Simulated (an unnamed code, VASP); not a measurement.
# Ga35SnN36 (Sn_Ga) in two plane-wave programs

Wanted: the spread between two codes on one cell, functional and k mesh. The structure shown is the start of the unnamed-code relaxation below; VASP solves that cell, so the two are compared at the walk's first step.

Calculated with the unnamed code; plane waves, with VASP 6.6.1 beside it; r2SCAN.

## Step 1: The starting structure

The cell holds 72 atoms: 35 Ga, 36 N and 1 Sn. Its edges and angles: a = 9.550 Å, b = 9.550 Å, c = 10.368 Å, α = 90.0°, β = 90.0°, γ = 120.0°. It derives from GaN (GaN (P6_3mc)). Nearest the centre at fractional (0.444, 0.556, 0.500): Sn72 at 0.05 Å, N56 at 1.90 Å, N55 at 1.91 Å, N40 at 1.99 Å, N52 at 1.99 Å, Ga2 at 3.14 Å, Ga33 at 3.14 Å, Ga6 at 3.15 Å.

Coordinates:

```xyz
72
Lattice="9.5498 0.0000 0.0000 -4.7749 8.2704 0.0000 0.0000 0.0000 10.3677" Properties=species:S:1:pos:R:3 pbc="T T T"
Ga    1.6412    0.9192    2.5805
Ga    0.0385    1.8694    5.1743
Ga    1.5961    0.9137    7.7216
Ga   -0.0374    1.8485   10.3316
Ga   -0.0150    3.7179    2.6095
Ga   -1.5537    4.5635    5.1697
Ga    0.0484    3.6647    7.7655
Ga   -1.5749    4.6397   10.3492
Ga   -1.6334    6.4520    2.6066
Ga   -3.1342    7.3575    5.1869
Ga   -1.5859    6.4445    7.7229
Ga   -3.2012    7.3726   10.3214
Ga    4.7862    0.8814    2.5563
Ga    3.2311    1.8502    5.1870
Ga    4.8047    0.9220    7.7311
Ga    3.2087    1.8755   10.3421
Ga    3.1477    3.6537    2.5599
Ga    3.1983    3.7138    7.7425
Ga    1.6006    4.5569    0.0269
Ga    1.5631    6.4587    2.5556
Ga    0.0168    7.3720    5.1368
Ga    1.5542    6.4481    7.7419
Ga   -0.0141    7.3172   10.3295
Ga    7.9089    0.9268    2.5847
Ga    6.3444    1.8514    5.1365
Ga    7.9581    0.9196    7.7211
Ga    6.3302    1.8520   10.3317
Ga    6.3207    3.6870    2.5709
Ga    4.7628    4.6067    5.2262
Ga    6.3215    3.6815    7.7921
Ga    4.7541    4.5534   10.3440
Ga    4.8085    6.4693    2.5826
Ga    3.1526    7.3194    5.2023
Ga    4.7459    6.4729    7.7658
Ga    3.1900    7.3527   10.3135
N     1.6073    0.9452    4.5800
N    -0.0392    1.8074    1.9425
N     1.5795    0.8764    9.7010
N     0.0430    1.8257    7.1100
N    -0.0177    3.6304    4.5291
N    -1.6359    4.5714    1.9505
N     0.0475    3.6645    9.7135
N    -1.5941    4.5477    7.1154
N    -1.5940    6.4015    4.5796
N    -3.1660    7.3680    1.9047
N    -1.5823    6.4268    9.6755
N    -3.2318    7.3513    7.1443
N     4.7407    0.9539    4.5507
N     3.1561    1.8170    1.9122
N     4.7731    0.9639    9.7461
N     3.1564    1.8388    7.1745
N     3.2314    3.6629    4.5452
N     1.5671    4.5909    1.9052
N     3.2103    3.6715    9.7662
N     1.5973    4.5826    7.0842
N     1.5779    6.3851    4.5329
N    -0.0004    7.3609    1.8995
N     1.6365    6.4501    9.7375
N     0.0217    7.3579    7.1770
N     7.9601    0.9386    4.5864
N     6.3496    1.8099    1.9108
N     7.9475    0.8918    9.7650
N     6.4065    1.8294    7.1613
N     6.3812    3.6310    4.5235
N     4.7895    4.5549    1.9751
N     6.3884    3.6641    9.6809
N     4.7726    4.6058    7.1811
N     4.7328    6.4475    4.5181
N     3.1333    7.3522    1.9492
N     4.7676    6.4676    9.6894
N     3.1720    7.3907    7.1613
Sn    1.5576    4.5582    5.1821
```

## Step 2: unnamed code: relaxation, r2SCAN

The unnamed code runs on its PAW soft_1 files.

The two programs are compared at the cell with which this relaxation starts, whose forces are those of its first step.

The input, input.yaml:

```yaml
crystal:
  lattice:
    - [3.18327254, 0.0, 0.0]
    - [-1.59163627, 2.75679489, 0.0]
    - [0.0, 0.0, 5.18383161]
  atoms:
    - { symbol: Ga, position: [0.66666667, 0.33333333, 0.49910624] }
    - { symbol: Ga, position: [0.33333333, 0.66666667, 0.99910624] }
    - { symbol: "N", position: [0.66666667, 0.33333333, 0.87589376] }
    - { symbol: "N", position: [0.33333333, 0.66666667, 0.37589376] }
  supercell: [3, 3, 2]
  defects: [{ substitution: { at: 33, symbol: Sn } }]
basis:
  ecutwfc: 500
  xc_grid: 2
hamiltonian:
  xc: r2scan
  pseudopotentials: { kind: paw, paw: { folder: soft_1 } }
kpoints:
  mp_grid: { grid: [1, 1, 1], shift: [0.25, 0.25, 0.25] }
magnetization:
  spin_polarized: true
  initial_magnetization: 1
  spin_locking: { lock_magnetization: hard }
scf:
  occupations: { method: fixed }
  max_iter: 80
output:
  forces: true
  charged_corrections: { epsilon: [5.83, 5.83, 6.02], static_epsilon: [10.1, 10.1, 11.19] }
relax:
  f_tol: 0.02
  max_steps: 80
  random_displacement: { amplitude: 0.05, seed: 2943 }
checkpoint:
  write: "../q0_M1.relax.run"
  compress: false
  write_wavefunctions: true
  write_every: 100000
```

Launch:

```sh
$ dft run input.yaml --threads 8 --pin off --max-ram 15073MiB --backend cpu --events-out ev --progress --plain --runs-dir out
```

Numbers of over 12 decimals in the logs are rounded to 6 here.

Output:

```text
Warning: This run holds its total moment fixed (magnetization.spin_locking.lock_magnetization: hard) and mixes its density by anderson or broyden (scf.mixing.algorithm, typed or taken by auto). Slabs with a fixed moment have converged under broyden above another state at the same moment, at the default mixing steps and at smaller ones, and under scf.lower_state_search: standard, light or off a state that such a mixer [...]
Engine: dft, aarch64-unknown-linux-gnu
Pseudopotentials: kind: paw
Pseudopotential: Ga, paw, valence charge 13, recommended cutoff 500 eV (meta_gga), soft_1/Ga.paw
Pseudopotential: N, paw, valence charge 5, recommended cutoff 500 eV (meta_gga), soft_1/N.paw
Pseudopotential: Sn, paw, valence charge 14, recommended cutoff 500 eV (meta_gga), soft_1/Sn.paw
Functional definition: r2SCAN
  parameter k0 = 0.174
  parameter k1 = 0.065
  parameter a1 = 4.9479
  exchange = r2scan_x(k0 = k0, k1 = k1, a1 = a1)
  correlation = r2scan_c
Crystal: 72 atoms, lattice volume = 818.845 Å³
Basis set: ecut = 500 eV, 20899 PW (Γ), exchange–correlation on 144×144×160 points (8 copies of the dense FFT grid, shifted against one another)
Bands: 397, of which v1, the nominal top of the filled ones, is band 325 counted from 1 (324 counted from 0)
Symmetry: 1 space group operations
k-points: 1
Non-local potential: Ga, projectors of the file, l = 0: 2, l = 1: 2, l = 2: 3, l = 3: 1
Non-local potential: N, projectors of the file, l = 0: 2, l = 1: 2, l = 2: 1
Non-local potential: Sn, projectors of the file, l = 0: 2, l = 1: 2, l = 2: 2, l = 3: 1
PAW form: soft (Blöchl's): semilocal exchange-correlation on the pseudo side does not see the compensation charge
PAW frozen core: Ga, regenerated for the run's functional (the file was generated under x = pbe(κ = 0.804, μ = 0.219515), c = pbe(β = 0.066725))
PAW frozen core: N, regenerated for the run's functional (the file was generated under x = pbe(κ = 0.804, μ = 0.219515), c = pbe(β = 0.066725))
PAW frozen core: Sn, regenerated for the run's functional (the file was generated under x = pbe(κ = 0.804, μ = 0.219515), c = pbe(β = 0.066725))
PAW one-centre angular grid: Ga, 590 points (default); XC on 160 Gauss nodes
PAW one-centre angular grid: N, 302 points (default); XC on 160 Gauss nodes
PAW one-centre angular grid: Sn, 590 points (default); XC on 160 Gauss nodes
Initial density: superposition of atomic densities (chi_scale 0.1, normalization cell, long waves kept (reshape's long-wave potential 0.04 eV rms))
Starting moments: Σ|m| = 1 μB on 72 of 72 sites
Initial wavefunctions: pseudopotential atomic-orbital guess
Functional: x = r2scan, c = r2scan; τ floored in thin density (d = 2e-4 eV/Å³)
SCF iter   1: F=—  HF=-152611.545275 eV  |F-HF|=—  |Δ(HF+E_count)|=         —  Δρ=5.86e-2 (↑5.70e-2 ↓5.86e-2)  dr2=9.10e1  dr2_τ=2.64e0  dr2_m=2.07e-2  M=1.000 μB ∫|m|=1.032 μB  β_m=1.20  ethr=3.10e-3  ⟨swp⟩=5.0  Hψ=2107  notcnv=0  defer=138
preconditioner: auto → Resta (q_TF=auto, 2.625 Å⁻¹)  ε∞=4.4  [insulator: Δε(μ)=0.824 eV  Ē_g=18.014 eV  n_scr=236 (ndim 8)  ℏωp=33.1 eV  f_vac=0.000  ε∞_Penn≈4.4]
spin=Collinear: Resta preconditioning applied to the charge; magnetization (m = ρ↑ − ρ↓) channel mixes plain (no charge-response kernel on spin).
SCF iter   2: F=—  HF=-152596.339047 eV  |F-HF|=—  |Δ(HF+E_count)|=    1.52e1  Δρ=3.68e-2 (↑3.68e-2 ↓3.64e-2)  dr2=3.22e1  dr2_τ=1.32e-1  dr2_m=1.10e-3  M=1.000 μB ∫|m|=1.093 μB  β_m=1.20  ethr=3.10e-3  ⟨swp⟩=2.0  Hψ=1502  notcnv=0  defer=130  κ⁻¹=1.0e0(r=1)
SCF iter   3: F=—  HF=-152593.680678 eV  |F-HF|=—  |Δ(HF+E_count)|=    2.66e0  Δρ=1.69e-2 (↑1.66e-2 ↓1.69e-2)  dr2=5.04e0  dr2_τ=2.98e-2  dr2_m=9.63e-4  M=1.000 μB ∫|m|=1.130 μB  β_m=1.20  ethr=3.10e-3  ⟨swp⟩=2.5  Hψ=1306  notcnv=0  defer=136  κ⁻¹=7.5e-2(r=2)
SCF iter   4: F=—  HF=-152593.651220 eV  |F-HF|=—  |Δ(HF+E_count)|=   2.95e-2  Δρ=9.43e-3 (↑9.43e-3 ↓9.26e-3)  dr2=1.60e0  dr2_τ=1.53e-2  dr2_m=2.25e-4  M=1.000 μB ∫|m|=1.123 μB  β_m=1.20  ethr=7.77e-4  ⟨swp⟩=2.0  Hψ=872  notcnv=0  defer=141  κ⁻¹=9.8e-3(r=3)
SCF iter   5: F=—  HF=-152593.557778 eV  |F-HF|=—  |Δ(HF+E_count)|=   9.34e-2  Δρ=2.36e-3 (↑2.36e-3 ↓2.04e-3)  dr2=7.76e-2  dr2_τ=5.64e-4  dr2_m=4.30e-4  M=1.000 μB ∫|m|=1.114 μB  β_m=1.20  ethr=2.46e-4  ⟨swp⟩=3.0  Hψ=1313  notcnv=0  defer=141  κ⁻¹=1.6e-4(r=4)
[...]
--- Relaxed structure (6 steps of the walk, 6 accepted, 0 SCFs on fresh bases) ---
  F+E_penalty+E_count = -152596.32122997 eV   max|allowed force component| = 1.111e-2 eV/Å
  atoms:
    - { symbol: Ga, position: [0.221947, 0.110414, 0.248614] }
    - { symbol: Ga, position: [0.108214, 0.219383, 0.499120] }
    - { symbol: N, position: [0.221794, 0.110911, 0.437169] }
    - { symbol: N, position: [0.110011, 0.219767, 0.186140] }
    - { symbol: Ga, position: [0.222092, 0.110916, 0.748517] }
    - { symbol: Ga, position: [0.109554, 0.220448, 0.998857] }
    - { symbol: N, position: [0.221508, 0.110802, 0.936466] }
    - { symbol: N, position: [0.110734, 0.222312, 0.687639] }
    - { symbol: Ga, position: [0.219106, 0.442611, 0.242995] }
    - { symbol: Ga, position: [0.108025, 0.555794, 0.498907] }
    - { symbol: N, position: [0.205967, 0.436354, 0.429969] }
    - { symbol: N, position: [0.110191, 0.556542, 0.186160] }
    - { symbol: Ga, position: [0.217911, 0.442304, 0.754265] }
    - { symbol: Ga, position: [0.109509, 0.556475, 0.998849] }
    - { symbol: N, position: [0.219330, 0.443323, 0.941231] }
    - { symbol: N, position: [0.110783, 0.554991, 0.687361] }
    - { symbol: Ga, position: [0.222001, 0.777782, 0.248628] }
    - { symbol: Ga, position: [0.110721, 0.888920, 0.498585] }
    - { symbol: N, position: [0.221792, 0.777925, 0.437184] }
    - { symbol: N, position: [0.111044, 0.888634, 0.186949] }
    - { symbol: Ga, position: [0.222052, 0.777605, 0.748459] }
    - { symbol: Ga, position: [0.110621, 0.888936, 0.998521] }
    - { symbol: N, position: [0.221552, 0.778055, 0.936422] }
    - { symbol: N, position: [0.110886, 0.888738, 0.686682] }
    - { symbol: Ga, position: [0.555515, 0.110978, 0.248927] }
    - { symbol: Ga, position: [0.443975, 0.219512, 0.498844] }
    - { symbol: N, position: [0.555512, 0.111312, 0.437044] }
    - { symbol: N, position: [0.443026, 0.219727, 0.185887] }
    - { symbol: Ga, position: [0.555700, 0.111174, 0.748663] }
    - { symbol: Ga, position: [0.443197, 0.220521, 0.998671] }
    - { symbol: N, position: [0.555523, 0.111480, 0.936590] }
    - { symbol: N, position: [0.444574, 0.222437, 0.687348] }
    - { symbol: Ga, position: [0.557107, 0.442585, 0.242827] }
    - { symbol: Sn, position: [0.443973, 0.555628, 0.501475] }
    - { symbol: N, position: [0.562942, 0.436716, 0.429732] }
    - { symbol: N, position: [0.444453, 0.555387, 0.187307] }
    - { symbol: Ga, position: [0.557271, 0.442376, 0.753974] }
    - { symbol: Ga, position: [0.443976, 0.555741, 0.997608] }
    - { symbol: N, position: [0.556277, 0.443448, 0.941033] }
    - { symbol: N, position: [0.443978, 0.555515, 0.708275] }
    - { symbol: Ga, position: [0.557107, 0.780692, 0.243028] }
    - { symbol: Ga, position: [0.443901, 0.891775, 0.498923] }
    - { symbol: N, position: [0.563194, 0.793685, 0.429963] }
    - { symbol: N, position: [0.443238, 0.889679, 0.186123] }
    - { symbol: Ga, position: [0.557304, 0.781733, 0.754263] }
    - { symbol: Ga, position: [0.443134, 0.890164, 0.998830] }
    - { symbol: N, position: [0.556354, 0.780420, 0.941307] }
    - { symbol: N, position: [0.444610, 0.888965, 0.687391] }
    - { symbol: Ga, position: [0.888763, 0.110837, 0.249074] }
[...]
- { symbol: Ga, position: [0.888859, 0.444164, 0.248918] }
    - { symbol: Ga, position: [0.780120, 0.555608, 0.498785] }
    - { symbol: N, position: [0.888440, 0.444152, 0.437046] }
    - { symbol: N, position: [0.779994, 0.556532, 0.186013] }
    - { symbol: Ga, position: [0.888494, 0.443935, 0.748642] }
    - { symbol: Ga, position: [0.779211, 0.556444, 0.998721] }
    - { symbol: N, position: [0.888250, 0.444100, 0.936535] }
    - { symbol: N, position: [0.777241, 0.554993, 0.687277] }
    - { symbol: Ga, position: [0.889277, 0.777676, 0.248596] }
    - { symbol: Ga, position: [0.780217, 0.891481, 0.499067] }
    - { symbol: N, position: [0.888681, 0.777814, 0.437151] }
    - { symbol: N, position: [0.779907, 0.889620, 0.186203] }
    - { symbol: Ga, position: [0.888726, 0.777514, 0.748493] }
    - { symbol: Ga, position: [0.779220, 0.890042, 0.998889] }
    - { symbol: N, position: [0.888808, 0.778058, 0.936456] }
    - { symbol: N, position: [0.777307, 0.888896, 0.687600] }
```

The job ended after 4.3 min (8 threads of Arm Neoverse V1, shared host; peak memory 5 GiB).

The column dr2 measures how far the density is from self-consistency, as an energy; F and HF (Harris–Foulkes) agree once it is small.

(Part 1 of 2 ends here.)

[Lines on the potential files, build, host, timing and source positions are cut from VASP's logs without a mark.]

[Logs are printed without paths, hosts, clocks, repeated set-up lines and the standing remarks that a program may print on its own settings, such as how far it seeks lower states.]

[Hosts, paths, dates, database ids (printed as entryN), source tags and the programs' standing remarks are cut or masked in the printed files.]

[VASP runs that did not converge can be left out without a line of their own.]
